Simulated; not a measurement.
Something may be wrong with this calculation of LiO.

File input.yaml:

```yaml
crystal:
  lattice:
    - [2.671606, 0.0, 0.0]
    - [0.0, 2.671606, 0.0]
    - [0.0, 0.0, 2.131882]
  atoms:
    - { symbol: O, position: [0.5, 0.5, 0.5] }
    - { symbol: Li, position: [0.0, 0.0, 0.0] }
hamiltonian:
  xc: pbe
  pseudopotentials: { kind: paw }
kpoints:
  mp_grid: { grid: [6, 6, 7] }
scf:
  occupations: { method: fermi_dirac, width: 0.05 }
  max_iter: 80
output:
  forces: true
  stress: true
  eigenvalues: true
basis:
  ecutrho_ratio: 0
```

Potentials or basis: built-in PAW.

Launch:

```sh
$ dft run input.yaml --threads 2 --pin off --max-ram 5632MiB --backend cpu --events-out ev --progress --plain --runs-dir out
```

Output:

```text
Error: invalid value for `basis.ecutrho_ratio`: must be in [1, 1024]; got 0
```

What happened, and what is wrong with the input?

The program refused the input. The input holds a flaw that was put in on purpose: a density cutoff under the waves' (basis.ecutrho_ratio = 0).

Run time: the run behind this (2 atoms in its input) lasted 0.05 s of wall time on 2 threads of Arm Neoverse V1, with a peak memory of 0.066 GiB. The host was shared with other jobs. The program was a development build.
